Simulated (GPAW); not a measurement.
Crystal: BN.

```xyz
4
Lattice="2.5539 0.0000 0.0000 -1.2770 2.2118 0.0000 0.0000 0.0000 4.2269" Properties=species:S:1:pos:R:3 pbc="T T T"
N     0.0000    1.4745    0.5295
N     1.2770    0.7373    2.6430
B     0.0000    1.4745    2.1123
B     1.2770    0.7373    4.2257
```

Measurements of this composition are mostly on another form, of space group No. 194.

- Program: GPAW 26.7.0
- Task: relaxation of cell and atoms
- Functional: PBEsol
- Dispersion: D3
- Potentials or basis: PAW data sets generated in the run's folder for this functional
- Cutoff: 800 eV
- Basis: pw
- k mesh: 9 × 9 × 5
- Occupations: fermi-dirac, width 0.05 eV
- Spin: no spin polarisation

At the start: pressure -9.6 GPa; volume 5.97 Å³/atom.

Question: How do energy, volume and symmetry change on relaxing?

Answer: Over 4 steps the energy falls by 3.3 meV/atom and the volume is 5.82 Å³/atom (-2.5 %); space group P6_3mc (No. 186, to 0.05 Å).

Step by step:
```
step  energy change (eV)  largest force (eV/Å)  pressure (GPa)  volume (Å³)
   1              0.0000                0.0213           -9.55        23.88
   2             -0.0043                0.0048           -8.17        23.79
   3             -0.0130                0.0328            0.11        23.27
   4             -0.0132                0.0107           -0.01        23.28
```

Final structure:
```
N B
1.0
     2.53298    0.00000    0.00000
    -1.26649    2.19363    0.00000
     0.00000    0.00000    4.18951
N B
2 2
Direct
  0.33333 0.66667 0.12520
  0.66667 0.33333 0.62520
  0.33333 0.66667 0.49980
  0.66667 0.33333 0.99980
```

Caveat: the real-space grid changes only in steps as the cell moves.

Cost: the PBEsol+D3 cell relaxation behind this (4 atoms in its input) took 2.3 min of wall time on one thread of Intel Xeon at 2.5 GHz (Skylake/Cascade Lake). The host was shared, so the time is rough.
